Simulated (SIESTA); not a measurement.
Runs of SIESTA 5.4.2 on ZrO2. The typed cell holds 9 atoms: a = 5.421 Å, b = 5.426 Å, c = 5.743 Å, α = 107.33°, β = 107.32°, γ = 110.93°. The cell comes from a database or a generator and needn't be the stable form of this composition.

```csv
task,level,potentials or basis,k mesh,gap on the mesh (eV),pressure (GPa),V0 of scaled cells (Å³/atom),B0 (GPa),largest force (eV/Å)
equation of state,LDA,"PseudoDojo 0.4 standard (LDA files), DZP (energy shift 0.003 Ry; two zetas on semicore shells)",4 × 4 × 4,-,-,14.85,187,-
band structure,LDA,"PseudoDojo 0.4 standard (LDA files), DZP (energy shift 0.003 Ry; two zetas on semicore shells)",6 × 6 × 6,3.76,-0.8,-,-,(a)
equation of state,PBEsol,"PseudoDojo 0.4 standard (PBEsol files), DZP (energy shift 0.003 Ry; two zetas on semicore shells)",4 × 4 × 4,-,-,15.15,(c),-
band structure,PBEsol,"PseudoDojo 0.4 standard (PBEsol files), DZP (energy shift 0.003 Ry; two zetas on semicore shells)",6 × 6 × 6,3.79,(b),-,-,0.35
```

Alike in all rows: no spin polarisation; cell as given; smearing fermi-dirac 0.05 eV; grid cutoff 800 Ry; energy shift 0.003 Ry.

Task: Estimate the missing entries.

Result: (a) 0.11; (b) 2.9; (c) 177.

Caveats: the basis of atomic orbitals isn't converged, which shifts pressures, moduli and gaps; the cell was scaled at fixed shape and fractional positions, which overstates the stiffness of a crystal with free parameters, most of all of layers and chains (some runs).

A k mesh can miss the band edges, and the runs leave out spin-orbit coupling on Zr.

Not every run made on this cell is shown here.

Wall-clock times with 9 atoms in the input: LDA band structure, 9.6 min; PBEsol band structure, 9.7 min; LDA equation of state, 50 min; PBEsol equation of state, 56 min. They ran on one thread of Intel Xeon at 2.5 GHz (Skylake/Cascade Lake). Each time covers all that its run computed. The hosts were shared with other jobs.
